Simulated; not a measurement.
**TiSe2: bonding charge in real space**

Aim: see in TiSe2 how the density differs from that of free atoms, which states sit where, how the density follows a moved atom, where an added electron goes, where a hole goes and how expansion changes the bonding charge. The geometry is as listed and is not relaxed.

A COD entry behind a cell of this session may itself be a prediction, so a difference from it is no test against experiment.

Method: DFT PBE, scalar-relativistic, plane waves, PAW.

### Step 1. The system as given

The structure is trigonal, space group P-3m1 (No. 164). The conventional cell has a = 3.536 Å, b = 3.536 Å, c = 6.004 Å, α = 90.00°, β = 90.00°, γ = 120.00°. Around Ti (site symmetry -3m) lie 6 Se at 2.55 Å. Se (site symmetry 3m) is surrounded by 3 Ti at 2.55 Å.

Structure file:

```cif
data_structure
_symmetry_space_group_name_H-M 'P-3m1'
_symmetry_Int_Tables_number 164
_cell_length_a 3.5360
_cell_length_b 3.5360
_cell_length_c 6.0040
_cell_angle_alpha 90.000
_cell_angle_beta 90.000
_cell_angle_gamma 120.000
_cell_volume 65.01
loop_
_atom_site_label
_atom_site_type_symbol
_atom_site_symmetry_multiplicity
_atom_site_Wyckoff_symbol
_atom_site_fract_x
_atom_site_fract_y
_atom_site_fract_z
_atom_site_occupancy
Ti1 Ti 1 a 0.00000 0.00000 0.00000 1
Se1 Se 2 d 0.33333 0.66667 0.25520 1
```

The structure comes from the Crystallography Open Database.

### Step 2. Ground state at the listed geometry

input.yaml

```yaml
crystal:
  lattice:
    - [3.536, 0.0, 0.0]
    - [-1.768, 3.0622658278, 0.0]
    - [0.0, 0.0, 6.004]
  atoms:
    - { symbol: Ti, position: [0.0, 0.0, 0.0] }
    - { symbol: Se, position: [0.3333333333, 0.6666666667, 0.2552] }
    - { symbol: Se, position: [0.6666666667, 0.3333333333, 0.7448] }
basis:
  ecutwfc: 420
  fft_grid_basis: typed
kpoints:
  mp_grid: { grid: [9, 9, 6] }
hamiltonian:
  xc: pbe
scf:
  occupations: { method: gaussian, width: 0.05 }
output:
  forces: true
  stress: true
  eigenvalues: true
  bader: true
  write_density: true
  volumetric_format: npy
  elf: true
```

The run is started by

```
> dft run input.yaml --threads 1 --pin off --max-ram 2560MiB --backend cpu --events-out ev --progress --plain --runs-dir out
```

Standard output, cut to the lines that bear on the results:

```text
Warning: RAYON_NUM_THREADS=1 ignored (pool sized by the plan → 1); use --threads N
[...]
Pseudopotentials: kind: paw
Pseudopotential: Ti, paw, valence charge 12, recommended cutoff 420 eV (normal), Ti.paw
Pseudopotential: Se, paw, valence charge 16, recommended cutoff 420 eV (normal), Se.paw
Functional definition: PBE
[...]
Crystal: 3 atoms, lattice volume = 65.012 Å³
Basis set: ecut = 420 eV, 1287 PW (Γ), exchange–correlation on 48×48×90 points (8 copies of the dense FFT grid, shifted against one another)
Bands: 27, of which v1, the nominal top of the filled ones, is band 22 counted from 1 (21 counted from 0)
Symmetry: 12 space group operations
Space group: P-3m1 (ITA 164), of the structure as read, at distance tolerance 4.0e-5 Å
k-points: 62 of 486
[...]
SCF iter   1: F=—  HF=-13441.174275 eV  |F-HF|=—  |Δ(HF+E_count)|=         —  Δρ=2.44e-3  dr2=8.24e-3  ethr=1.77e-3  ⟨swp⟩=5.8  Hψ=6296  notcnv=0
[...]
SCF iter   6: F=-13441.174378 eV  HF=-13441.174378 eV  |F-HF|=9.26e-9  |Δ(HF+E_count)|=   5.72e-8  Δρ=2.91e-6  dr2=9.24e-9  ethr=1.50e-10  ⟨swp⟩=6.4  Hψ=6527  notcnv=0
[...]
SCF converged after 6 iterations
Free energy (F): -13441.174378 eV
[...]
E sigma→0 (E₀):  -13441.173851 eV
Entropy (-TS):   -0.001055 eV (-0.352 meV/atom)
Fermi energy:    9.678209 eV
[...]
--- Forces (eV/Å), atoms counted from 1 ---
  atom   1  Ti    -0.00000000     0.00000000     0.00000000
  atom   2  Se     0.00000000    -0.00000000     0.07102017
  atom   3  Se    -0.00000000     0.00000000    -0.07102017
[...]
--- Stress (GPa, compression-positive) ---
        1.034998       0.000000      -0.000000
        0.000000       1.034998      -0.000000
       -0.000000      -0.000000       2.254804
  P = ⅓ Tr σ = 1.4416 GPa (14.416 kbar)
--- Band table (eV; the first three rows and the last of 62) ---
  k-point 0: bands = ["-47.9286", "-37.6398", "-37.6398", "-37.6396", "-37.6396", "-37.6311", "-37.6311", "-37.6304", "-37.6304", "-37.6259", "-37.6254", "-24.1594", "-24.1470", "-24.1470", "-4.3029", "-2.8727", "4.3097", "7.3440", "7.3440", "9.8392", "10.1186", "10.1186", "10.1297", [...]
--- Bader charges: 3 sites ---
  site symbol  charge [e]  shift [e]
     0     Ti      1.5809     0.0001
     1     Se     -0.7905     0.0001
     2     Se     -0.7905     0.0001
  estimated error of the sums over rays = 6.7e-4 e
```

Run time: 22 s. Hardware: 1 thread of Intel Xeon 6975P-C (Granite Rapids), shared host; peak memory 0.45 GiB.

### Step 3. Density, ELF and deformation density

Density in a lattice plane of the grid's cell (edges 3.54 and 6.00 Å, at 0.000 of the third edge), which holds Ti.

Ten even steps from ' ' (0.02 e/Å³) to '@' (10.16 e/Å³):
```
%%**--..              ..--**
--::..                  ..::
                            
                            
                            
                            
                            
                            
                            
                            
                            
                            
                            
                            
                            
                            
                            
--::..                  ..::
%%**--..              ..--**
@@%%++..              ..++%%
```
Columns run along the first of these edges and rows up along the second, over one cell in 14 and 20 even steps from the bottom left corner. Atoms in the plane (fractional): Ti at (0.00, 0.00).

ELF in the same plane.

Ten even steps from '0' (0.00) to '9' (0.74):
```
36851244421586
77622577752267
22125899985212
00258999998520
11368999998631
11358999998531
01146899986411
00024677764200
00001223221000
00000000000000
00001223221000
00024677764200
01146899986411
11358999998531
11368999998631
00258999998520
22125899985212
77622577752267
36851244421586
02851123211582
```
Columns run along the first of these edges and rows up along the second, over one cell in 14 and 20 even steps from the bottom left corner. Atoms in the plane (fractional): Ti at (0.00, 0.00).

Both are smooth fields of the valence electrons: close to the nuclei they are not physical.

The highest ELF values outside the cores: 0.86 beside Se, off the lines to its neighbours, 0.9 Å from Se.

The reference for the deformation density is the superposition of neutral spherical atoms (taken from a run stopped after its first cycle, not shown).

Deformation density: the crystal less neutral atoms. These are valence pseudo-densities (PAW): inside the atomic spheres they are not the true ones.

Deformation density in a lattice plane of the grid's cell (edges 3.54 and 6.00 Å, at 0.000 of the third edge), which holds Ti.

Ten even steps from '0' (-246.22 × 10⁻³ e/Å³) to '9' (39.17 × 10⁻³ e/Å³):
```
36878889888786
25899999999985
56899999999986
77899998999987
88899988899988
88888888888888
88888888888888
88888888888888
88888888888888
88888888888888
88888888888888
88888888888888
88888888888888
88888888888888
88899988899988
77899998999987
56899999999986
25899999999985
36878889888786
03557888887553
```
Columns run along the first of these edges and rows up along the second, over one cell in 14 and 20 even steps from the bottom left corner. Atoms in the plane (fractional): Ti at (0.00, 0.00).

> Describe the bonding charge.

Se–Ti (2.55 Å): Δρ is +0.1 e/Å³ at the midpoint.
Outside the cores the largest gain is 0.1 e/Å³, 1.1 Å from a Se nucleus, and the largest loss 0.07 e/Å³, at the edge of the Ti core regions.
The rearranged charge, half the integral of |Δρ|, is about 0.20 e an atom.
Bader charges: Ti +1.58 and Se −0.79 e.

> Metal or insulator at this level?

It is metallic at this level of theory.

### Step 4. Densities by energy window

The windows are set from the levels of the base run, in eV from its Fermi level.

Changes to input.yaml since step 2:

```diff
@@ -18,9 +18,28 @@
   occupations: { method: gaussian, width: 0.05 }
+  n_extra_bands: 6
 output:
   forces: true
-  stress: true
+  stress: false
   eigenvalues: true
-  bader: true
-  write_density: true
+  bader: false
+  write_density: false
   volumetric_format: npy
-  elf: true
+  band_densities:
+    - { e_range: [-0.25, 0.25] }
+    - { e_range: [-1.2, 0.0] }
+    - { e_range: [0.0, 1.2] }
+    - { e_range: [-5.39, -3.58] }
+    - { e_range: [-3.58, -1.79] }
+    - { e_range: [-5.4, 1.93] }
+    - { e_range: [-14.01, -12.16] }
+  dos:
+    e_range: [-30, 8]
+    de: 0.02
+    method: { smearing: { sigma: 0.03, scheme: gaussian } }
+    projected: { site_lists: { Se: [Se], Ti: [Ti] } }
+checkpoint:
+  read: start.run
+  write: ck
+  compress: false
+  write_wavefunctions: false
+  write_every: 100000
```

The run is started by

```
> dft run input.yaml --threads 1 --pin off --max-ram 2560MiB --backend cpu --events-out ev --progress --plain --runs-dir out
```

Standard output, cut to the lines that bear on the results:

```text
Warning: RAYON_NUM_THREADS=1 ignored (pool sized by the plan → 1); use --threads N
scf.n_extra_bands = 6 over 22 filled bands (N_el = 44.0): the run solves 28 bands
[...]
Pseudopotentials: kind: paw
Pseudopotential: Ti, paw, valence charge 12, recommended cutoff 420 eV (normal), Ti.paw
Pseudopotential: Se, paw, valence charge 16, recommended cutoff 420 eV (normal), Se.paw
Functional definition: PBE
[...]
Crystal: 3 atoms, lattice volume = 65.012 Å³
Basis set: ecut = 420 eV, 1287 PW (Γ), exchange–correlation on 48×48×90 points (8 copies of the dense FFT grid, shifted against one another)
Bands: 28, of which v1, the nominal top of the filled ones, is band 22 counted from 1 (21 counted from 0)
Symmetry: 12 space group operations
Space group: P-3m1 (ITA 164), of the structure as read, at distance tolerance 4.0e-5 Å
k-points: 62 of 486
[...]
Entropy (-TS):   -0.001054 eV (-0.351 meV/atom)
Fermi energy:    9.678151 eV
[...]
--- Forces (eV/Å), atoms counted from 1 ---
  atom   1  Ti     0.00000000     0.00000000     0.00000000
  atom   2  Se     0.00000000    -0.00000000     0.07108988
  atom   3  Se     0.00000000     0.00000000    -0.07108988
[...]
--- Band table (eV; the first three rows and the last of 62) ---
[...]
--- Band densities, each state counted as filled ---
  window                                       electrons  max residual (eV)  cut levels
  e_range: [-0.25, 0.25]                        0.407407             3.4e-4           0
  e_range: [-1.2, 0]                            1.316872             2.0e-6           0
  e_range: [0, 1.2]                             2.419753             3.8e-4           0
  e_range: [-5.39, -3.58]                       3.481481             1.8e-6           0
  e_range: [-3.58, -1.79]                       5.757202             2.2e-6           0
  e_range: [-5.4, 1.93]                        18.000000             1.3e-6           0
  e_range: [-14.01, -12.16]                     4.000000             1.9e-6           0
```

It took 4.4 s on 1 thread of Intel Xeon 6975P-C (Granite Rapids), shared host; peak memory 0.44 GiB.

```tsv
window (eV from the Fermi level)	what it holds	electrons a cell	main Löwdin character
−14.0 to −12.2 eV	a separate group of bands (semicore or deep states)	4.00	Se 4s (85 %)
−5.4 to +1.9 eV	a separate group of bands	18.00	Se 4p (55 %) and Ti 3d (40 %)
−5.4 to −3.6 eV	the lower third of the occupied valence band	3.48	Se 4p (75 %) and Ti 3d (15 %)
−3.6 to −1.8 eV	the middle third of the occupied valence band	5.76	Se 4p (70 %) and Ti 3d (25 %)
−1.2 to 0.0 eV	the filled states just under the Fermi level	1.32	Se 4p (70 %) and Ti 3d (25 %)
−0.25 to +0.25 eV	the states at the Fermi level	0.41	Ti 3d (70 %) and Se 4p (30 %)
0.0 to +1.2 eV	the empty states just over the Fermi level	2.42	Ti 3d (80 %) and Se 4p (20 %)
```

Density of the states at the Fermi level, scaled to one electron a cell, in a lattice plane of the grid's cell (edges 3.54 and 6.00 Å, at 0.000 of the third edge), which holds Ti.

Ten even steps from '0' (0.49 × 10⁻³ per Å³) to '9' (482.91 × 10⁻³ per Å³):
```
75210000000125
43100000000013
11000000000001
00000000000000
00000000000000
00000000000000
00000000000000
00000000000000
00000000000000
00000000000000
00000000000000
00000000000000
00000000000000
00000000000000
00000000000000
00000000000000
11000000000001
43100000000013
75210000000125
97310000000137
```
Columns run along the first of these edges and rows up along the second, over one cell in 14 and 20 even steps from the bottom left corner. Atoms in the plane (fractional): Ti at (0.00, 0.00).

Projected on a minimal set of atomic orbitals (Löwdin), they are Ti 3d (70 %) and Se 4p (30 %). In space (atomic cells sized by Bader volumes) the density divides as Ti about 50 % and Se about 50 %. 

### Step 5. Moving Se3 by 0.10 Å

The shift is (0.005, 0.089, -0.045) Å; all periodic copies of the atom move with it.

Changes to input.yaml since step 2:

```diff
@@ -8,3 +8,3 @@
     - { symbol: Se, position: [0.3333333333, 0.6666666667, 0.2552] }
-    - { symbol: Se, position: [0.6666666667, 0.3333333333, 0.7448] }
+    - { symbol: Se, position: [0.6825795393, 0.3625294591, 0.7373795792] }
 basis:
@@ -25,2 +25 @@
   volumetric_format: npy
-  elf: true
```

The run is started by

```
> dft run input.yaml --threads 1 --pin off --max-ram 2560MiB --backend cpu --events-out ev --progress --plain --runs-dir out
```

Standard output, cut to the lines that bear on the results:

```text
Warning: RAYON_NUM_THREADS=1 ignored (pool sized by the plan → 1); use --threads N
[...]
Pseudopotentials: kind: paw
Pseudopotential: Ti, paw, valence charge 12, recommended cutoff 420 eV (normal), Ti.paw
Pseudopotential: Se, paw, valence charge 16, recommended cutoff 420 eV (normal), Se.paw
Functional definition: PBE
[...]
Crystal: 3 atoms, lattice volume = 65.012 Å³
Basis set: ecut = 420 eV, 1287 PW (Γ), exchange–correlation on 48×48×90 points (8 copies of the dense FFT grid, shifted against one another)
Bands: 27, of which v1, the nominal top of the filled ones, is band 22 counted from 1 (21 counted from 0)
Symmetry: 1 space group operations
Space group: P1 (ITA 1), of the structure as read, at distance tolerance 4.0e-5 Å
k-points: 244 of 486 (time reversal used)
[...]
SCF converged after 6 iterations
Free energy (F): -13441.155641 eV
[...]
E sigma→0 (E₀):  -13441.155159 eV
Entropy (-TS):   -0.000964 eV (-0.321 meV/atom)
Fermi energy:    9.679848 eV
[...]
--- Forces (eV/Å), atoms counted from 1 ---
  atom   1  Ti     0.00491670     0.14455629    -0.22143329
  atom   2  Se     0.00772814     0.15732611    -0.04222433
  atom   3  Se    -0.01264849    -0.30193328     0.26336866
[...]
--- Stress (GPa, compression-positive) ---
       -0.029029      -0.019692       0.069605
       -0.019692       0.744470       1.631191
        0.069605       1.631191       0.859822
  P = ⅓ Tr σ = 0.5251 GPa (5.251 kbar)
--- Band table (eV; the first three rows and the last of 244) ---
[... band rows left out ...]
[...]
--- Bader charges: 3 sites ---
  site symbol  charge [e]  shift [e]
     0     Ti      1.5793     0.0003
     1     Se     -0.7952     0.0001
     2     Se     -0.7841     0.0002
  estimated error of the sums over rays = 5.6e-4 e
```

Wall time 41 s (1 thread of Intel Xeon 6975P-C (Granite Rapids), shared host); peak memory 0.63 GiB.

Change of the density less the rigid motion of the neutral atom's own density.

About 0.05 e is rearranged in the cell. The largest gain outside the cores, 0.02 e/Å³, lies 1.2 Å from a Ti nucleus, and the largest loss, 0.02 e/Å³, 1.2 Å from a Ti nucleus.

The force on it changes by 0.42 eV/Å along the move, against it: a stiffness of about 4.2 eV/Å² for this sublattice shift.

### Step 6. Adding 0.2 electron a cell

A uniform background keeps the cell neutral, and the atoms stay fixed.

Changes to input.yaml since step 2:

```diff
@@ -9,2 +9,3 @@
     - { symbol: Se, position: [0.6666666667, 0.3333333333, 0.7448] }
+total_charge: -0.2
 basis:
@@ -25,2 +26 @@
   volumetric_format: npy
-  elf: true
```

The run is started by

```
> dft run input.yaml --threads 1 --pin off --max-ram 2560MiB --backend cpu --events-out ev --progress --plain --runs-dir out
```

Standard output, cut to the lines that bear on the results:

```text
Warning: RAYON_NUM_THREADS=1 ignored (pool sized by the plan → 1); use --threads N
[...]
Pseudopotentials: kind: paw
Pseudopotential: Ti, paw, valence charge 12, recommended cutoff 420 eV (normal), Ti.paw
Pseudopotential: Se, paw, valence charge 16, recommended cutoff 420 eV (normal), Se.paw
Functional definition: PBE
[...]
Crystal: 3 atoms, lattice volume = 65.012 Å³
Basis set: ecut = 420 eV, 1287 PW (Γ), exchange–correlation on 48×48×90 points (8 copies of the dense FFT grid, shifted against one another)
Bands: 27, of which v1, the nominal top of the filled ones, is band 22 counted from 1 (21 counted from 0)
Symmetry: 12 space group operations
Space group: P-3m1 (ITA 164), of the structure as read, at distance tolerance 4.0e-5 Å
k-points: 62 of 486
[...]
SCF iter   1: F=—  HF=-13439.276875 eV  |F-HF|=—  |Δ(HF+E_count)|=         —  Δρ=1.55e-2  dr2=2.01e-1  ethr=1.77e-3  ⟨swp⟩=5.7  Hψ=6262  notcnv=0
[...]
SCF iter   8: F=-13439.215413 eV  HF=-13439.215413 eV  |F-HF|=5.77e-10  |Δ(HF+E_count)|=   5.14e-9  Δρ=1.79e-6  dr2=1.02e-9  ethr=2.26e-10  ⟨swp⟩=6.8  Hψ=6122  notcnv=0
[...]
SCF converged after 8 iterations
Free energy (F): -13439.215413 eV
[...]
E sigma→0 (E₀):  -13439.214845 eV
Entropy (-TS):   -0.001136 eV (-0.379 meV/atom)
Fermi energy:    9.924960 eV
[...]
--- Forces (eV/Å), atoms counted from 1 ---
  atom   1  Ti     0.00000000     0.00000000     0.00000000
  atom   2  Se     0.00000000    -0.00000000     0.10937005
  atom   3  Se    -0.00000000     0.00000000    -0.10937005
[...]
--- Stress (GPa, compression-positive) ---
       -0.034623      -0.000000      -0.000000
        0.000000      -0.034623      -0.000000
       -0.000000      -0.000000       2.605000
  P = ⅓ Tr σ = 0.8453 GPa (8.453 kbar)
--- Band table (eV; the first three rows and the last of 62) ---
[... band rows left out ...]
[...]
--- Bader charges: 3 sites ---
  site symbol  charge [e]  shift [e]
     0     Ti      1.5333     0.0001
     1     Se     -0.8666     0.0001
     2     Se     -0.8667     0.0001
  estimated error of the sums over rays = 6.0e-4 e
```

Wall time 22 s (1 thread of Intel Xeon 6975P-C (Granite Rapids), shared host); peak memory 0.45 GiB.

Change of density for each electron added.

Density after less before, for each carrier, in a lattice plane of the grid's cell (edges 3.54 and 6.00 Å, at 0.000 of the third edge), which holds Ti.

Ten even steps from '0' (3.55 × 10⁻³ per Å³) to '9' (139.27 × 10⁻³ per Å³):
```
63100000000013
96100000000016
54210000000124
22110011100112
11100011100011
00000111110000
00000011100000
00000000000000
00000000000000
00000000000000
00000000000000
00000000000000
00000011100000
00000111110000
11100011100011
22110011100112
54210000000124
96100000000016
63100000000013
75320000000235
```
Columns run along the first of these edges and rows up along the second, over one cell in 14 and 20 even steps from the bottom left corner. Atoms in the plane (fractional): Ti at (0.00, 0.00).

> Where does the doped charge go?

- In space (atomic cells sized by Bader volumes, not orbital character) the change of density that the added electron brings, screening included, divides as Se about 80 % and Ti about 20 %; this need not match the band edge's orbital character.
- Outside the cores it is densest at the edge of the Se core regions.
- There is almost no counter-flow of charge.

(Part 1 of 2 ends here.)
